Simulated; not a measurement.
## Sensitivity of the gradients in Sc₂Ge₂O₇ to the input

Cell: a computed structure from the Materials Project (it need not be an observed phase), atoms as given.

```xyz
22
Lattice="0.0000 4.8119 4.8119 4.8119 0.0000 4.8119 4.8119 4.8119 0.0000" Properties=species:S:1:pos:R:3 pbc="T T T"
Sc    6.0149    6.0149    6.0149
Sc    6.0149    3.6089    3.6089
Sc    3.6089    6.0149    3.6089
Sc    3.6089    3.6089    6.0149
Ge    3.6089    1.2030    3.6089
Ge    3.6089    3.6089    1.2030
Ge    1.2030    3.6089    3.6089
Ge    1.2030    1.2030    1.2030
O     7.2178    7.2178    7.2178
O     7.6324    4.8119    4.8119
O     4.8119    1.9914    4.8119
O     4.8119    4.8119    7.6324
O     4.8119    7.6324    4.8119
O     4.8119    4.8119    1.9914
O     0.4146    2.4059    2.4059
O     1.9914    4.8119    4.8119
O     2.4059    0.4146    2.4059
O     2.4059    2.4059    0.4146
O     2.4059    2.4059    4.3973
O     2.4059    4.3973    2.4059
O     4.3973    2.4059    2.4059
O     4.8119    4.8119    4.8119
```

Atom numbers follow the list; atoms alike are taken as one site, whose name carries the number of the first.

Reference run. All values are calculated (DFT, PBE, plane waves and PAW, scalar-relativistic, 420 eV cutoff, Γ-centred 4×4×4 k-points, Fermi–Dirac smearing 0.02 eV), not measured.

Task: The input is changed as follows: `basis.ecutwfc`: not typed → 700 eV; `basis.ecutrho_ratio`: not typed → 4. What happens to V_zz (10²¹ V/m²) and η?

Result: 

| site | atom | V_zz reference | η reference | V_zz changed | η changed |
| --- | --- | --- | --- | --- | --- |
| Sc | 1 | -4.56 | 0.00 | -4.55 | 0.00 |
| Ge | 5 | 2.91 | 0.00 | 2.91 | 0.00 |
| O10 | 10 | -5.90 | 0.64 | -5.91 | 0.64 |

No V_zz moves by more than 0.02. Sites without a gradient aren't listed. SCF iterations: 7 and 7.

On the reference run: At this cell the PBE pressure is 6 GPa, so with PBE the cell would grow if it were relaxed. The entry's cell may itself be off. The largest force is 0.3 eV/Å, so the atoms aren't at the calculated equilibrium and relaxing them would move these values.

Time and hardware: of two timed runs behind this (inputs of 22 atoms), the shorter took 21 s of wall time and the longer 42 s, on one thread of Arm Neoverse V2. Launch command: `dft run input.yaml --threads 1 --pin off --max-ram 2560MiB --backend cpu --events-out ev --progress --plain --runs-dir out`. The hosts were shared, and the program was a development build.
